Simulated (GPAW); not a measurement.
Runs of GPAW 26.7.0 on HfS2. It takes space group P-3m1 (No. 164, trigonal). The conventional cell has a = 3.640 Å, b = 3.640 Å, c = 6.056 Å, α = 90.00°, β = 90.00°, γ = 120.00°. Hf (site symmetry -3m) is surrounded by 6 S at 2.54 Å. S (site symmetry 3m) has 3 Hf at 2.54 Å as nearest neighbours. The cell is a database's computed one.

| task | level | potentials or basis | U | smearing | maxiter | kernel | eta | response ecut | domega0 | other keys | gap on the mesh (eV) | pressure (GPa) | largest force (eV/Å) |
| --- | --- | --- | --- | --- | --- | --- | --- | --- | --- | --- | --- | --- | --- |
| single point | PBE+U | PAW data sets generated in the run's folder for this functional, pw | Hf d U = 2 eV | fermi-dirac 0.05 eV | 80 | - | - | - | - | - | 1.58 | 4.4 | (a) |
| single point | SCAN+U | GPAW PAW data sets (gpaw-data 1.2.1), pw | Hf d U = 5 eV | fermi-dirac 0.05 eV | 80 | - | - | - | - | - | 2.52 | 5.5 | (b) |
| energy-loss spectrum | SCAN+U | GPAW PAW data sets (gpaw-data 1.2.1), pw | Hf d U = 5 eV | fermi-dirac 0.05 eV | 80 | ALDA | 0.2 eV | 80 eV | 0.1 eV | several, not listed | 2.52 | - | - |
| eps q | SCAN+U | GPAW PAW data sets (gpaw-data 1.2.1), pw | Hf d U = 5 eV | fermi-dirac 0.001 eV | 150 | RPA | - | 60 eV | - | - | 2.52 | - | - |

Alike in all rows: no spin polarisation; cell as given; k mesh 7 × 7 × 4; cutoff (eV) 500.

Task: Estimate the missing entries.

Result: (a) 0.48; (b) 0.55.

Caveats: spin-orbit coupling is left out, which moves the levels of the heavy elements; an odd mesh through Γ misses points on the zone boundary, where band edges often lie (some runs); the PAW data sets were made with another functional, which shifts forces and pressure a little (some runs); the cutoff is short for stress and forces, so pressures can be off by a GPa or more (some runs); response on these states lacks terms of the Hamiltonian (some runs); this functional lacks dispersion, which binds the layers, so the pressure and a relaxed spacing across them are unreliable (some runs); the highest transitions drop out of the frequency grid (some runs).

A k mesh can miss the band edges, and the runs leave out spin-orbit coupling on Hf.

Cost: 4 timed runs behind this (inputs of 3 atoms) took 23 s to 11 min of wall time each, on one thread of Arm Neoverse V1 or Arm Neoverse V2. For example: PBE+U single point, 23 s; SCAN+U single point, 48 s. This isn't a like-for-like benchmark. The hosts were shared with other jobs, which can slow a run.
